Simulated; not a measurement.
# VOF₃ — field gradients at the nuclei

The cell is a Materials Project structure (computed, not necessarily an observed phase), taken as it stands.

```xyz
20
Lattice="5.8308 0.0000 0.0000 0.0000 5.8308 0.0000 0.0000 0.0000 8.1759" Properties=species:S:1:pos:R:3 pbc="T T T"
V     0.0064    1.5979    0.1668
V     1.5979    5.8244    6.2987
V     4.2330    0.0064    2.2108
V     5.8244    4.2330    4.2548
O     0.1295    4.4853    5.9176
O     1.3455    0.1295    7.9616
O     4.4853    5.7013    3.8736
O     5.7013    1.3455    1.8297
F     0.0913    1.2793    6.2876
F     1.3086    3.1151    3.9254
F     1.3149    2.7576    0.0733
F     1.2793    5.7395    4.2436
F     2.7157    1.3086    5.9694
F     2.7576    4.5159    6.2052
F     3.0733    1.3149    2.1173
F     3.1151    4.5222    1.8815
F     4.5515    0.0913    0.1557
F     4.5159    3.0733    4.1612
F     4.5222    2.7157    8.0133
F     5.7395    4.5515    2.1997
```

Atoms are numbered from 1 in the order listed; like atoms form one site, named after its first atom.

The numbers come from a DFT calculation (r2SCAN, plane waves and PAW, scalar-relativistic, 500 eV cutoff, Γ-centred 4×4×3 k-points, Fermi–Dirac smearing 0.02 eV).

C_Q = eQV_zz/h, which is 24.18 MHz for Q = 1 b and V_zz = 10²¹ V/m²; η = (V_xx − V_yy)/V_zz. Directions are in the Cartesian axes of the cell vectors above, for the atom listed; none is given where the gradient is under 0.02 or η is above 0.95.

| site | first atom | first shell | V_zz (10²¹ V/m²) | η | direction of V_zz (x, y, z) |
| --- | --- | --- | --- | --- | --- |
| V | 1 | 2 O at 1.69–2.02 Å, 4 F at 1.75–2.08 Å | -4.36 | 0.72 | -0.17 -0.45 0.87 |
| O | 5 | 2 V at 1.69–2.02 Å, angle 110° | -1.12 | 0.67 | -0.54 0.55 0.64 |
| F9 | 9 | 2 V at 1.98–2.08 Å, angle 97° | -6.43 | 0.86 | 0.70 0.71 0.01 |
| F10 | 10 | 1 V at 1.76 Å | 8.52 | 0.43 | -0.69 0.71 0.13 |
| F11 | 11 | 1 V at 1.75 Å | 6.75 | 0.23 | 0.64 0.76 0.03 |

At F10 and F11 V_zz points along its bond to V (within 10°) in each case.

At this cell the r2SCAN pressure is -8 GPa, so with r2SCAN the cell would shrink if it were relaxed. The entry's cell may itself be off. The largest force is 1.4 eV/Å, so the atoms aren't at the calculated equilibrium and relaxing them would move these values.

The run took 1.9 min of wall time (1.9 min of CPU time) and 1 GiB at its peak, on 1 thread of Arm Neoverse V1 (aarch64; 8 cores open to the job, memory cap 2.5 GiB, no GPU), a shared host with a load of 0.3 a core.
